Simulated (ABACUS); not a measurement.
The system is BaF2 (Frankdicksonite).

```xyz
3
Lattice="0.0000 3.1000 3.1000 3.1000 0.0000 3.1000 3.1000 3.1000 0.0000" Properties=species:S:1:pos:R:3 pbc="T T T"
Ba    0.0000    0.0000    0.0000
F     4.6501    4.6501    4.6501
F     1.5500    1.5500    1.5500
```

- Program: ABACUS 3.10.1
- Task: single point
- Functional: PBE
- Potentials or basis: PseudoDojo NC SR 0.4.1 PBE standard
- Cutoff: 1143 eV
- Density cutoff: 4572 eV
- Basis: plane waves
- k mesh: 8 × 8 × 8
- Occupations: fermi-dirac, width 0.05 eV
- Spin: no spin polarisation

On this cell: pressure 1.7 GPa; largest force zero by symmetry; band gap on the k mesh 6.81 eV, indirect (least direct gap 6.90 eV).

The same run follows on a disturbed copy (atoms moved at random, drawn with an rms of 0.05 Å):

```
Ba F
1.0
     0.00000    3.10005    3.10005
     3.10005    0.00000    3.10005
     3.10005    3.10005    0.00000
Ba F
1 2
Direct
  0.01209 0.01108 0.98309
  0.75274 0.75754 0.74234
  0.23943 0.25306 0.25909
```

Question: What changes?

Answer: The energy moves by +5.3 meV/atom; pressure 1.8 GPa; largest force 0.295 eV/Å; band gap on the k mesh 6.81 eV, indirect (least direct gap 6.85 eV).

Forces in eV/Å, atoms in the order of the input:
```
Ba   0.141  0.050 -0.247
F    0.014  0.019  0.006
F   -0.155 -0.069  0.242
```

Stress tensor (GPa, compression positive):
```
 1.84  0.44 -0.19
 0.44  1.85 -0.31
-0.19 -0.31  1.81
```

Caveats: this release of the barium file is off; spin-orbit coupling is left out, which moves the levels of the heavy elements.

A k mesh can miss the band edges.

Cost: of two timed runs behind this (PBE single point; inputs of 3 atoms), the shorter took 10 s of wall time and the longer 1.7 min, on 4 MPI ranks of Intel Xeon Platinum 8488C (Sapphire Rapids). Launch command: `OMP_NUM_THREADS=1 mpirun -np 4 abacus > log`. The hosts were shared with other jobs.
